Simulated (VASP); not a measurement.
The system is HfS2.

```xyz
3
Lattice="3.6397 0.0000 0.0000 -1.8198 3.1520 0.0000 0.0000 0.0000 6.0556" Properties=species:S:1:pos:R:3 pbc="T T T"
Hf    0.0000    0.0000    0.0000
S     0.0000    2.1014    1.4294
S     1.8198    1.0507    4.6262
```

The cell is a database's computed one.

| Property | Result |
| --- | --- |
| Program | VASP 6.6.1 |
| Task | relaxation of cell and atoms |
| Functional | PBE |
| Potentials or basis | VASP PAW PBE potentials, release 64 (Hf_sv_GW, S_GW) |
| Cutoff | 630 eV |
| k mesh | 8 × 8 × 5 |
| Occupations | fermi-dirac, width 0.05 eV |
| Spin | no spin polarisation |

At the start: pressure 1.8 GPa; volume 23.16 Å³/atom.

Where does the relaxation end?

Over 19 steps the energy falls by 7.1 meV/atom and the volume is 25.24 Å³/atom (+9.0 %); space group P-3m1 (No. 164, to 0.05 Å).

Step by step:
```csv
step,energy change (eV),largest force (eV/Å),pressure (GPa),volume (Å³)
1,0.0000,0.2121,1.80,69.47
2,0.0043,0.3787,-2.13,72.12
3,-0.0077,0.0575,-0.02,70.63
4,-0.0090,0.0717,0.02,70.72
5,-0.0106,0.1092,0.14,70.94
6,-0.0119,0.0920,0.16,71.20
7,-0.0151,0.0389,0.23,71.97
8,-0.0183,0.0702,0.41,73.53
9,-0.0192,0.0193,0.05,74.07
10,-0.0195,0.0218,-0.24,74.51
11,-0.0200,0.0323,-0.24,74.74
12,-0.0206,0.0526,-0.24,75.19
13,-0.0206,0.0913,-0.24,76.08
14,-0.0208,0.0692,-0.24,75.59
15,-0.0210,0.0131,0.28,75.44
16,-0.0211,0.0183,0.08,75.50
17,-0.0212,0.0092,0.14,75.58
18,-0.0212,0.0174,0.03,75.83
19,-0.0213,0.0068,0.05,75.73
```

Final structure:
```
CELL_PARAMETERS angstrom
3.65139 0.00000 0.00000
-1.82570 3.16220 0.00000
0.00000 0.00000 6.55893
ATOMIC_POSITIONS crystal
Hf 0.00000 0.00000 0.00000
S 0.33333 0.66667 0.22027
S 0.66667 0.33333 0.77973
```

Caveat: this functional lacks dispersion, which binds the layers, so the pressure and a relaxed spacing across them are unreliable.

Time and hardware: the PBE cell relaxation behind this (3 atoms in its input) needed 12 min of wall time on one MPI rank of Intel Xeon Platinum 8375C (Ice Lake). Launch command: `mpirun -np 1 vasp_std > vasp.out`. The host was shared with other jobs, which can slow a run.
